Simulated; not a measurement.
## A run on CuO that went wrong

Someone meant to compute CuO with PBEsol, plane waves and PAW and wrote this input.

```yaml
crystal:
  lattice:
    - [2.34465, -1.7134, 0.0]
    - [2.34465, 1.7134, 0.0]
    - [-0.86055, 0.0, 5.05944]
  atoms:
    - { symbol: Cu, position: [0.0032, 0.4968, 0.0] }
    - { symbol: Cu, position: [0.4968, 0.0032, 0.5] }
    - { symbol: O, position: [0.5714, 0.4056, 0.2537] }
    - { symbol: O, position: [0.4056, 0.5714, 0.7537] }
basis:
  ecutwfc: 420
kpoints:
  mp_grid: { grid: [16, 16, 8] }
hamiltonian:
  xc: pbesol
scf:
  occupations: { method: gaussian, width: 0.1 }
  max_iter: 12
  convergence: { dr2_threshold: "1e-19 eV" }
output:
  forces: true
  stress: true
  eigenvalues: true
```

Command:

```bash
dft run input.yaml --threads 1 --pin off --max-ram 2560MiB --backend cpu --events-out ev --progress --plain --runs-dir out
```

Output, shortened (HF is the Harris–Foulkes energy, dr2 the density residual in eV):

```text
Pseudopotential: Cu, paw, valence charge 19, recommended cutoff 420 eV (normal)
Pseudopotential: O, paw, valence charge 6, recommended cutoff 420 eV (normal)
Crystal: 4 atoms, lattice volume = 40.651 Å³
Basis set: ecut = 420 eV, 789 PW (Γ), exchange–correlation on 40×40×72 points (8 copies of the dense FFT grid, shifted against one another)
Bands: 30, of which v1, the nominal top of the filled ones, is band 25 counted from 1 (24 counted from 0)
Symmetry: 2 space group operations
Space group: Cc (ITA 9), of the structure as read, at distance tolerance 3.4e-5 Å
k-points: 554 of 2048 (time reversal used)
PAW frozen core: Cu, regenerated for the run's functional, and the local potential with it (the file was generated under x = pbe(κ = 0.804, μ = 0.2195), c = pbe(β = 0.0667))
PAW frozen core: O, regenerated for the run's functional, and the local potential with it (the file was generated under x = pbe(κ = 0.804, μ = 0.2195), c = pbe(β = 0.0667))
Initial density: superposition of atomic densities, corrected by the library's trained network
SCF iter   1: HF=-14296.394534 eV  Δρ=1.90e-2  dr2=9.56e-2
SCF iter   2: HF=-14296.368807 eV  Δρ=7.53e-3  dr2=2.00e-2
SCF iter   3: HF=-14296.364318 eV  Δρ=2.69e-3  dr2=2.52e-3
SCF iter   4: HF=-14296.363729 eV  Δρ=9.04e-4  dr2=2.35e-4
   ...
SCF iter  10: HF=-14296.363727 eV  Δρ=6.11e-7  dr2=1.03e-10
SCF iter  11: HF=-14296.363727 eV  Δρ=1.48e-7  dr2=7.31e-12
SCF iter  12: HF=-14296.363727 eV  Δρ=5.48e-8  dr2=8.75e-13
Error: did not converge after 12 iterations: dr2 = 8.75e-13 (threshold 1.00e-19), under the density mixer `msr1`, which `scf.mixing.algorithm: auto` chose by the deck's other keys (type `scf.mixing.algorithm: msr1` to keep it); raise `scf.max_iter`, which need not help a stalled SCF …
```

Task: Name the fault and the cure.

Result: The fault is an SCF threshold too tight for the iterations allowed. The residual can't fall so far within the iterations allowed. The cure is the default threshold.

Mended input, as a difference:

```diff
 scf:
-  max_iter: 12
-  convergence: { dr2_threshold: "1e-19 eV" }
```

The mended run converges, with a pressure of -2.71 GPa, a largest force of 0.758 eV/Å, no gap.

The mended run took 88 s on 1 thread of Intel(R) Xeon(R) Platinum 8488C (Sapphire Rapids), on a shared host, peak memory 0.77 GiB.